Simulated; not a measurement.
# TlCl (Pm-3m): convergence with basis error

Aim: find how far basis error must go before the results for TlCl settle, at LDA. This setting moves, with any that are tied to it; all else stays.

All numbers are computed with an electronic-structure code; they aren't measurements. Logs are shortened: lines on timing, memory, paths and dates and some standing lists are left out, and cuts for length are marked.

## 1. Starting point

It takes space group Pm-3m (No. 221, cubic). The conventional cell has a = 3.834 Å, b = 3.834 Å, c = 3.834 Å, α = 90.00°, β = 90.00°, γ = 90.00°. Tl (site symmetry m-3m) is surrounded by 8 Cl at 3.32 Å. Around Cl (site symmetry m-3m) lie 8 Tl at 3.32 Å.

## 2. With basis error 0.03 eV/atom

Contents of input.yaml:

```yaml
crystal:
  lattice:
    - [3.834, 0.0, 0.0]
    - [0.0, 3.834, 0.0]
    - [0.0, 0.0, 3.834]
  atoms:
    - { symbol: Tl, position: [0.0, 0.0, 0.0] }
    - { symbol: Cl, position: [0.5, 0.5, 0.5] }
kpoints:
  mp_grid: { grid: [7, 7, 7] }
scf:
  occupations: { method: fermi_dirac, width: 0.05 }
hamiltonian:
  xc: lda
  pseudopotentials: { kind: all_electron, lapw: { basis_error: 0.03 } }
output:
  forces: true
  stress: true
  eigenvalues: true
```

Potentials or basis: all-electron LAPW, scalar-relativistic.

Run with:

```bash
$ dft run input.yaml --threads 1 --pin off --max-ram 3072MiB --backend cpu --events-out ev --progress --plain --runs-dir out
```

Wall time 6 s (1 thread of Intel Xeon at 2.50GHz (Skylake/Cascade Lake), shared host); peak memory 0.24 GiB.

What came out:

```yaml
Free_energy: -563003.2892 eV
Pressure: -3.1 GPa
Band_gap_on_the_k_mesh: 2.35 eV, direct
```

## 3. With basis error 0.01 eV/atom

Edit input.yaml of step 2 so:

```diff
@@ -14,3 +14,3 @@
   xc: lda
-  pseudopotentials: { kind: all_electron, lapw: { basis_error: 0.03 } }
+  pseudopotentials: { kind: all_electron, lapw: { basis_error: 0.01 } }
 output:
```

Potentials or basis: all-electron LAPW, scalar-relativistic.

Run with:

```bash
$ dft run input.yaml --threads 1 --pin off --max-ram 3072MiB --backend cpu --events-out ev --progress --plain --runs-dir out
```

Wall time 6.5 s (1 thread of Intel Xeon at 2.50GHz (Skylake/Cascade Lake), shared host); peak memory 0.26 GiB.

What came out:

```yaml
Free_energy: -563003.2980 eV
Pressure: -3.1 GPa
Band_gap_on_the_k_mesh: 2.35 eV, direct
```

## 4. With basis error 0.003 eV/atom

Edit input.yaml of step 3 so:

```diff
@@ -14,3 +14,3 @@
   xc: lda
-  pseudopotentials: { kind: all_electron, lapw: { basis_error: 0.01 } }
+  pseudopotentials: { kind: all_electron, lapw: { basis_error: 0.003 } }
 output:
```

Run with:

```bash
$ dft run input.yaml --threads 1 --pin off --max-ram 3072MiB --backend cpu --events-out ev --progress --plain --runs-dir out
```

Run time: 7.6 s. Hardware: 1 thread of Intel Xeon at 2.50GHz (Skylake/Cascade Lake), shared host; peak memory 0.26 GiB.

Results:

```
Free energy            : -563003.3008 eV
Pressure               : -3.2 GPa
Band gap on the k mesh : 2.35 eV, direct
```

## 5. With basis error 0.001 eV/atom

Edit input.yaml of step 4 so:

```diff
@@ -14,3 +14,3 @@
   xc: lda
-  pseudopotentials: { kind: all_electron, lapw: { basis_error: 0.003 } }
+  pseudopotentials: { kind: all_electron, lapw: { basis_error: 0.001 } }
 output:
```

Run with:

```bash
$ dft run input.yaml --threads 1 --pin off --max-ram 3072MiB --backend cpu --events-out ev --progress --plain --runs-dir out
```

Wall time 9.8 s (1 thread of Intel Xeon at 2.50GHz (Skylake/Cascade Lake), shared host); peak memory 0.29 GiB.

What came out:

```yaml
Free_energy: -563003.3015 eV
Pressure: -3.2 GPa
Band_gap_on_the_k_mesh: 2.35 eV, direct
```

## 6. With basis error 0.0003 eV/atom

Edit input.yaml of step 5 so:

```diff
@@ -14,3 +14,3 @@
   xc: lda
-  pseudopotentials: { kind: all_electron, lapw: { basis_error: 0.001 } }
+  pseudopotentials: { kind: all_electron, lapw: { basis_error: 0.0003 } }
 output:
```

Potentials or basis: all-electron LAPW, scalar-relativistic.

Run with:

```bash
$ dft run input.yaml --threads 1 --pin off --max-ram 3072MiB --backend cpu --events-out ev --progress --plain --runs-dir out
```

Wall time 13 s (1 thread of Intel Xeon at 2.50GHz (Skylake/Cascade Lake), shared host); peak memory 0.3 GiB.

Results (log left out):

- Free energy: -563003.3018 eV
- Pressure: -3.2 GPa
- Band gap on the k mesh: 2.35 eV, direct

## 7. With basis error 0.0001 eV/atom

Edit input.yaml of step 6 so:

```diff
@@ -14,3 +14,3 @@
   xc: lda
-  pseudopotentials: { kind: all_electron, lapw: { basis_error: 0.0003 } }
+  pseudopotentials: { kind: all_electron, lapw: { basis_error: 0.0001 } }
 output:
```

Potentials or basis: all-electron LAPW, scalar-relativistic.

Run with:

```bash
$ dft run input.yaml --threads 1 --pin off --max-ram 3072MiB --backend cpu --events-out ev --progress --plain --runs-dir out
```

What it wrote:

```text
Warning: RAYON_NUM_THREADS=1 ignored (pool sized by the plan → 1); use --threads N
LAPW: plane waves up to 6.988 Å⁻¹, error target 1.0e-4 eV per atom; small_component_spin mean_spin; Cl in spheres of 1.520 Å, 15 of its electrons in bands, Dirac shells []; Tl in spheres of 1.800 Å, 35 of its electrons in bands, Dirac shells [] (how accurate: hamiltonian.pseudopotentials.lapw.basis_error, Limitations)
Engine: dft, x86_64-unknown-linux-gnu
Pseudopotentials: kind: all_electron
Pseudopotential: Tl, LAPW, valence charge 35, lapw/all_electron/scalar/gaussian/Tl, Koelling and Harmon's equation, gaussian nucleus
Pseudopotential: Cl, LAPW, valence charge 15, lapw/all_electron/scalar/gaussian/Cl, Koelling and Harmon's equation, gaussian nucleus
Functional definition: SPW92
  exchange = slater_x
  correlation = pw_c
Crystal: 2 atoms, lattice volume = 56.358 Å³
Basis set: ecut = 186.03658684367957 eV, 341 PW (Γ), exchange–correlation at level 2
Bands: 30, of which v1, the nominal top of the filled ones, is band 25 counted from 1 (24 counted from 0)
Symmetry: 48 space group operations
Space group: Pm-3m (ITA 221), of the structure as read, at distance tolerance 3.8e-5 Å
k-points: 20 of 343
Non-local potential: Tl, projectors of the file, none
Non-local potential: Cl, projectors of the file, none
Initial density: superposition of atomic densities (chi_scale 0.1, normalization cell, long waves kept (reshape's long-wave potential 0.01 eV rms))
Initial wavefunctions: plane waves of lowest kinetic energy (no species holds an atomic orbital)
Functional: x = slater, c = lda
iter 1 solved again at ethr=1.17e-3 eV; its pass at ethr=1.00e-1 eV (dr2=5.86e-1 eV) is discarded
SCF iter   1: F=—  HF=-563003.671944 eV  |F-HF|=—  |Δ(HF+E_count)|=         —  Δρ=1.97e-2  dr2=5.85e-1  ethr=1.17e-3  ⟨swp⟩=2.1  Hψ=3631  notcnv=0
preconditioner: auto → Resta (q_TF=auto, 2.674 Å⁻¹)  ε∞=3.4  [insulator: Δε(μ)=2.912 eV  Ē_g=14.138 eV  σ=0.050 eV  W_gap=1.00  n_scr=18 (ndim 8)  ℏωp=22.1 eV  f_vac=0.052  D(μ)=0.00/eV (n_scr^D=0)  ε∞_Penn≈3.4]
SCF iter   2: F=—  HF=-563003.332821 eV  |F-HF|=—  |Δ(HF+E_count)|=   3.39e-1  Δρ=7.57e-3  dr2=9.67e-2  ethr=1.17e-3  ⟨swp⟩=3.0  Hψ=1878  notcnv=0
SCF iter   3: F=—  HF=-563003.315687 eV  |F-HF|=—  |Δ(HF+E_count)|=   1.71e-2  Δρ=5.85e-3  dr2=5.93e-2  ethr=1.93e-4  ⟨swp⟩=2.0  Hψ=1831  notcnv=0
iter 4 solved again at ethr=1.29e-6 eV; its pass at ethr=1.19e-4 eV (dr2=6.43e-4 eV) is discarded
SCF iter   4: F=—  HF=-563003.303182 eV  |F-HF|=—  |Δ(HF+E_count)|=         —  Δρ=9.04e-4  dr2=6.42e-4  ethr=1.29e-6  ⟨swp⟩=2.0  Hψ=3021  notcnv=0
the basis was enlarged: its passes take 178.9 KiB over the memory plan, 1 of 1 planned eigensolver slots
SCF iter   5: F=—  HF=-563003.302555 eV  |F-HF|=—  |Δ(HF+E_count)|=   6.27e-4  Δρ=3.57e-4  dr2=8.47e-5  ethr=1.28e-6  ⟨swp⟩=2.0  Hψ=1856  notcnv=0
SCF iter   6: F=—  HF=-563003.301864 eV  |F-HF|=—  |Δ(HF+E_count)|=   6.90e-4  Δρ=1.47e-4  dr2=2.57e-5  ethr=1.69e-7  ⟨swp⟩=2.0  Hψ=1860  notcnv=0
SCF iter   7: F=—  HF=-563003.301864 eV  |F-HF|=—  |Δ(HF+E_count)|=   5.71e-7  Δρ=5.86e-5  dr2=2.58e-6  ethr=5.14e-8  ⟨swp⟩=2.0  Hψ=1856  notcnv=0
SCF iter   8: F=—  HF=-563003.301864 eV  |F-HF|=—  |Δ(HF+E_count)|=   2.76e-7  Δρ=1.50e-5  dr2=2.05e-7  ethr=5.16e-9  ⟨swp⟩=2.0  Hψ=1856  notcnv=0
SCF iter   9: F=-563003.301864 eV  HF=-563003.301864 eV  |F-HF|=7.22e-9  |Δ(HF+E_count)|=   6.40e-9  Δρ=4.97e-6  dr2=1.57e-8  ethr=4.11e-10  ⟨swp⟩=2.0  Hψ=1856  notcnv=0
SCF 1 converged in 9 iterations: F = -563003.301864 eV  dr2 = 1.57e-8
SCF converged after 9 iterations
Free energy (F): -563003.301864 eV
Harris-Foulkes:  -563003.301864 eV  (|F-HF|=7.22e-9)
Internal energy: -563003.301864 eV  (E = F + TS)
E sigma→0 (E₀):  -563003.301864 eV
Fermi energy:    8.769729 eV
--- Per-component energies (eV) ---
  E_band       = -3532.502405
  E_kinetic    = 644600.438514
  E_xc         = -10786.743546
  E_electrostatic = -1196816.996832  (all electrons and nuclei)
  E_smearing   = -0.000000  (= −TS)
  E_closure    = 0.000000  (closes the sum)
  E_atoms      = -562996.363123  (free atoms, spherical and without spin; not in F)
  Σ components = -563003.301864   (vs F -563003.301864, Δ=0.00e0)
  Basis errors (estimates in eV, not in F): energy 2.4e-5 per atom: plane waves 2.1e-5 (1.1e-5 summed), levels above the bands 4.3e-89, relativity 8.5e-10, radial functions 3.1e-6, core shells 9.9e-10; eigenvalues (radial functions only) 4.7e-6; not estimated: angular momenta, meshes, grids; target (lapw.basis_error) 1.0e-4; muffin-tin radii Cl 1.520 Å, Tl 1.800 Å
--- Forces (eV/Å), atoms counted from 1 ---
  atom   1  Tl    -0.00000000     0.00000000     0.00000000
  atom   2  Cl    -0.00000000     0.00000000     0.00000000
  max |Σ_I F_I| component: 5.65e-30 eV/Å
--- Stress (GPa, compression-positive) ---
       -3.157402       0.000000       0.000000
        0.000000      -3.157402       0.000000
        0.000000       0.000000      -3.157402
  P = ⅓ Tr σ = -3.1574 GPa (-31.574 kbar)
--- Band table (eV; the first three rows and the last of 20) ---
  k-point 0: bands = ["-235.8292", "-175.7162", "-175.7162", "-175.7162", "-117.3488", "-100.7431", "-100.7431", "-100.7431", "-100.7416", "-100.7416", "-100.7416", "-100.7397", "-62.4472", "-62.4472", "-62.4472", "-5.9125", "-2.1024", "-2.1024", "-1.8532", "-1.8532", "-1.8532", "3.0775", "6.2626", "6.2626", "6.2626", "15.3697", "15.3697", "15.4304", "15.4304", "15.4304"]
  k-point 1: bands = ["-235.8292", "-175.7162", "-175.7162", "-175.7162", "-117.3488", "-100.7431", "-100.7431", "-100.7431", "-100.7416", "-100.7416", "-100.7416", "-100.7397", "-62.4474", "-62.4472", "-62.4472", "-5.8652", "-2.0995", "-2.0682", "-1.8694", "-1.8694", "-1.8518", "2.9023", "6.3426", "6.3426", "6.4149", "13.5882", "15.1883", "15.1883", "15.4920", "16.7481"]
  k-point 2: bands = ["-235.8292", "-175.7162", "-175.7162", "-175.7162", "-117.3488", "-100.7431", "-100.7431", "-100.7431", "-100.7416", "-100.7416", "-100.7416", "-100.7397", "-62.4476", "-62.4472", "-62.4472", "-5.7543", "-2.0930", "-1.9943", "-1.9052", "-1.9052", "-1.8485", "2.5295", "6.5308", "6.5308", "6.8857", "11.5451", "14.6452", "14.6452", "15.8311", "18.5172"]
  k-point 19: bands = ["-235.8292", "-175.7162", "-175.7162", "-175.7162", "-117.3488", "-100.7431", "-100.7431", "-100.7431", "-100.7416", "-100.7416", "-100.7416", "-100.7397", "-62.4478", "-62.4478", "-62.4478", "-5.3645", "-2.0325", "-2.0325", "-2.0061", "-1.7924", "-1.7924", "5.0338", "5.7406", "5.7406", "5.8179", "10.3523", "10.3523", "10.8958", "19.6505", "20.0125"]
```

Wall time 16 s (1 thread of Intel Xeon at 2.50GHz (Skylake/Cascade Lake), shared host); peak memory 0.33 GiB.

What came out:

| Quantity | Value |
| --- | --- |
| Free energy | -563003.3019 eV |
| Pressure | -3.2 GPa |
| Band gap on the k mesh | 2.35 eV, direct |

## 8. The series at a glance

| basis error | energy less the tightest run, at zero smearing (meV/atom) | SCF cycles | CPU time (s) | peak memory (GiB) |
| --- | --- | --- | --- | --- |
| 0.03 eV/atom | 6.33 | 9 | 5.9 | 0.24 |
| 0.01 eV/atom | 1.94 | 9 | 6.5 | 0.26 |
| 0.003 eV/atom | 0.54 | 9 | 7.5 | 0.26 |
| 0.001 eV/atom | 0.16 | 9 | 9.8 | 0.29 |
| 0.0003 eV/atom | 0.04 | 9 | 13 | 0.3 |
| 0.0001 eV/atom | 0.00 | 9 | 16 | 0.33 |

Against the tightest run, the energy stays within 1 meV/atom from 0.003 eV/atom on. The tightest run that finished is the yardstick and may itself not be fully converged.

Caveats: spin-orbit coupling is left out, which as a rule narrows the gap of such compounds by several tenths of an eV; an odd mesh through Γ misses points on the zone boundary, where band edges often lie.
